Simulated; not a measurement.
The system is CrSiTe3.

```
Te Cr Si
1.0
     3.41526    1.97180    7.25768
    -3.41526    1.97180    7.25768
     0.00000   -3.94360    7.25768
Te Cr Si
6 2 2
Direct
  0.43975 0.07765 0.72118
  0.07765 0.72118 0.43975
  0.72118 0.43975 0.07765
  0.27882 0.56025 0.92235
  0.92235 0.27882 0.56025
  0.56025 0.92235 0.27882
  0.66619 0.66619 0.66619
  0.33381 0.33381 0.33381
  0.05220 0.05220 0.05220
  0.94780 0.94780 0.94780
```

The cell is a database's computed one.

Base run:

| Property | Result |
| --- | --- |
| Program | unnamed code |
| Functional | r2SCAN |
| Potentials or basis | built-in PAW |
| Cutoff | 500 eV (not typed: the program's choice for these potentials) |
| k mesh | 5 × 5 × 5 |
| Occupations | fermi-dirac, width 0.05 eV |
| Spin | collinear spin, ferromagnetic start |
| Starting moments | [0.0, 0.0, 0.0, 0.0, 0.0, 0.0, 3.0, 3.0, 0.0, 0.0] μB |

Its results: band gap on the k mesh 0.68 eV, indirect (least direct gap 1.00 eV); pressure 0.0 GPa; net moment 6.00 μB per cell; site moments Te -0.09; Cr +3.22; Si +0.02 μB; largest force 0.027 eV/Å.

**Question.** The run is repeated on the same cell with these changes: functional from r2SCAN to PBEsol; cutoff from 500 eV (not typed: the program's choice for these potentials) to 420 eV (not typed: the program's choice for these potentials). What comes out?

**Answer.** Band gap on the k mesh 0.50 eV, indirect (least direct gap 0.83 eV); pressure -2.0 GPa; net moment 6.00 μB per cell; site moments Te -0.07; Cr +3.07; Si +0.02 μB; largest force 0.335 eV/Å.

r2SCAN gives the wider gap, since meta-GGAs in the generalised Kohn-Sham scheme recover part of the derivative discontinuity.

Caveats: spin-orbit coupling is left out, which moves the levels of the heavy elements; only a ferromagnetic start was run, and an antiferromagnetic order may lie lower in energy; the PAW data sets come from PBE, with cores solved anew for the run's functional, which leaves a small shift of forces and pressure; the magnetic or orbital state may not be the lowest (some runs).

Wall times with 10 atoms in the input: PBEsol band structure, 90 s; r2SCAN band structure, 2.6 min. They ran on 4 threads of Intel Xeon Platinum 8488C (Sapphire Rapids). Launch command: `dft run input.yaml --threads 4 --pin off --max-ram 11264MiB --backend cpu --events-out ev --progress --plain --runs-dir out`. The times give a sense of scale, and aren't a controlled comparison. The hosts were shared with other jobs. The program was a development build.
